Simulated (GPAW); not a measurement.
The system is PbO (Litharge).

```xyz
4
Lattice="3.9900 0.0000 0.0000 0.0000 3.9900 0.0000 0.0000 0.0000 5.0100" Properties=species:S:1:pos:R:3 pbc="T T T"
Pb    1.9950    0.0000    3.8076
Pb    0.0000    1.9950    1.2024
O     1.9950    1.9950    0.0000
O     0.0000    0.0000    0.0000
```

| Item | Value |
| --- | --- |
| Program | GPAW 26.7.0 |
| Task | single point |
| Functional | PBE |
| Potentials or basis | GPAW PAW data sets (gpaw-data 1.2.1) |
| Cutoff | 800 eV |
| Basis | pw |
| k mesh | 7 × 7 × 6 |
| Occupations | fermi-dirac, width 0.05 eV |
| Spin | no spin polarisation |

On this cell: pressure 2.3 GPa; largest force 0.081 eV/Å; band gap on the k mesh 1.39 eV, indirect (least direct gap 2.36 eV).

The same run follows on a disturbed copy (atoms moved at random, drawn with an rms of 0.05 Å):

```
Pb O
1.0
     3.99000    0.00000    0.00000
     0.00000    3.99000    0.00000
     0.00000    0.00000    5.01000
Pb O
2 2
Cartesian
  2.0050 0.0011 3.8280
  -0.0420 2.0262 1.2396
  1.9741 2.0212 -0.0111
  -0.0250 0.0496 0.0413
```

Q: What changes?

A: The energy moves by +3.9 meV/atom; pressure 1.9 GPa; largest force 0.330 eV/Å; band gap on the k mesh 1.34 eV, indirect (least direct gap 2.34 eV).

Forces in eV/Å, atoms in the order of the input:
```
Pb  -0.158  0.143  0.089
Pb   0.111  0.014 -0.311
O   -0.041 -0.001  0.276
O    0.089 -0.156 -0.055
```

Stress tensor (GPa, compression positive):
```
 1.56 -0.01  0.52
-0.01  2.97 -0.20
 0.52 -0.20  1.23
```

Caveats: spin-orbit coupling is left out, which as a rule narrows the gap of such compounds by several tenths of an eV; an odd mesh through Γ misses points on the zone boundary, where band edges often lie.

Timing: of two timed runs behind this (PBE single point; inputs of 4 atoms), the shorter needed 61 s of wall time and the longer 7.1 min, on one thread of Arm Neoverse V1 or Intel Xeon 6975P-C (Granite Rapids). The hosts were shared with other jobs.
